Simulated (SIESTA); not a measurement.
NbSiGe:

```xyz
9
Lattice="4.9159 0.0000 0.0000 -2.4580 4.2573 0.0000 0.0000 0.0000 6.7243" Properties=species:S:1:pos:R:3 pbc="T T T"
Nb    0.0000    4.2414    5.6036
Nb    1.2152    2.1366    1.1207
Nb   -1.2152    2.1366    3.3622
Ge    2.4580    2.8811    5.6036
Ge    3.7241    0.6881    1.1207
Ge    1.1918    0.6881    3.3622
Si    0.0000    1.3821    5.6036
Si   -1.2610    3.5663    1.1207
Si    1.2610    3.5663    3.3622
```

The cell comes from a database or a generator and needn't be the stable form of this composition.

```yaml
Program: SIESTA 5.4.2
Task: single point
Functional: PBEsol
Potentials_or_basis: PseudoDojo 0.4 standard (PBEsol files)
Basis: DZP (energy shift 0.003 Ry; two zetas on semicore shells)
Grid_cutoff: 800 Ry
Energy_shift: 0.003 Ry
k_mesh: 6 × 6 × 4
Occupations: fermi-dirac, width 0.05 eV
Spin: no spin polarisation
```

On this cell: pressure -3.7 GPa; largest force 0.036 eV/Å; band gap on the k mesh none (metal or under the smearing width).

The same run follows on a disturbed copy (atoms moved at random, drawn with an rms of 0.05 Å):

```
Nb Ge Si
1.0
     4.91593    0.00000    0.00000
    -2.45796    4.25732    0.00000
     0.00000    0.00000    6.72432
Nb Ge Si
3 3 3
Cartesian
  -0.0165 4.2548 5.5558
  1.2411 2.1149 1.1358
  -1.1695 2.1612 3.3581
  2.4328 2.9380 5.6132
  3.7062 0.7335 1.0835
  1.1904 0.6767 3.3798
  -0.0560 1.3586 5.5847
  -1.2454 3.5749 1.1283
  1.2663 3.5321 3.3573
```

What changes?

The energy (extrapolated to zero smearing) moves by +11.9 meV/atom; pressure -3.4 GPa; largest force 0.737 eV/Å; band gap on the k mesh none (metal or under the smearing width).

Forces on the atoms (eV/Å):
```
Nb   0.178 -0.124  0.681
Nb  -0.359  0.323 -0.466
Nb  -0.650 -0.347  0.011
Ge   0.113 -0.439 -0.139
Ge   0.070 -0.313  0.355
Ge   0.014  0.249 -0.366
Si   0.486  0.332  0.243
Si   0.038  0.068 -0.137
Si   0.111  0.251 -0.182
```

Stress tensor (GPa, compression positive):
```
-3.76 -0.34  0.40
-0.34 -3.53 -0.71
 0.40 -0.71 -2.84
```

Caveats: the basis of atomic orbitals isn't converged, which shifts pressures, moduli and gaps.

Cost: of two timed runs behind this (PBEsol single point; inputs of 9 atoms), the shorter took 9.3 min of wall time and the longer 9.4 min, on one thread of Arm Neoverse V1. Launch command of the longer: `siesta < NbSiGe.fdf > NbSiGe.out 2>&1`. The hosts were shared, so the times are rough.
